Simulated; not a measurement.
# K2SO4, one structure, two calculations

Cell: a Materials Project structure (computed, not necessarily an observed phase).

Space group Cmcm (No. 63); a = 5.8858, b = 9.8769, c = 7.8667 Å.

```
site  Wyckoff  site symmetry       x       y       z
  K1       4c            m2m  0.5000  0.1904  0.7500
  K2       4a          2/m..  0.0000  0.0000  0.0000
   S       4c            m2m  0.5000  0.1521  0.2500
  O7       8g            ..m  0.2948  0.0644  0.2500
  O8       8f            m..  0.5000  0.2381  0.4031
```

One atom of each set is listed; the run and its k-mesh use a cell of 14 atoms with edges of 5.75, 5.75, 7.87 Å.

First run. Level of theory: DFT, PBE, plane waves and PAW, scalar-relativistic, 420 eV cutoff, Γ-centred 4×4×3 k-points, Fermi–Dirac smearing 0.02 eV.

| site | V_zz (10²¹ V/m²) | η |
| --- | --- | --- |
| K1 | 1.31 | 0.46 |
| K2 | -0.31 | 0.78 |
| S | -0.50 | 0.89 |
| O7 | 12.79 | 0.08 |
| O8 | 12.63 | 0.02 |

Second run. The same atoms and settings, except that the functional is r2SCAN and the cutoff is 500 eV.

Problem. What does the second run give?

Solution. 

| site | V_zz | η | change of V_zz |
| --- | --- | --- | --- |
| K1 | 1.44 | 0.46 | +0.13 |
| K2 | -0.33 | 0.81 | -0.02 |
| S | -0.51 | 0.94 | -0.01 |
| O7 | 13.23 | 0.07 | +0.44 |
| O8 | 13.03 | 0.03 | +0.40 |

The largest change of V_zz is on O7, from 12.79 to 13.23. In per cent, |V_zz| changes by +10 on K, +2 on S, +3 on O (all sites that start above 0.5).

For the first run: The largest force is 1.0 eV/Å, so the atoms aren't at the calculated equilibrium and relaxing them would move these values.
For the second run: The largest force is 0.3 eV/Å, so the atoms aren't at the calculated equilibrium and relaxing them would move these values.

Time and hardware: of two timed runs behind this (inputs of 14 atoms), the shorter needed 23 s of wall time and the longer 44 s, on one thread of Arm Neoverse V1. Launch command: `dft run input.yaml --threads 1 --pin off --max-ram 2560MiB --backend cpu --events-out ev --progress --plain --runs-dir out`. The hosts were shared, and the program was a development build.
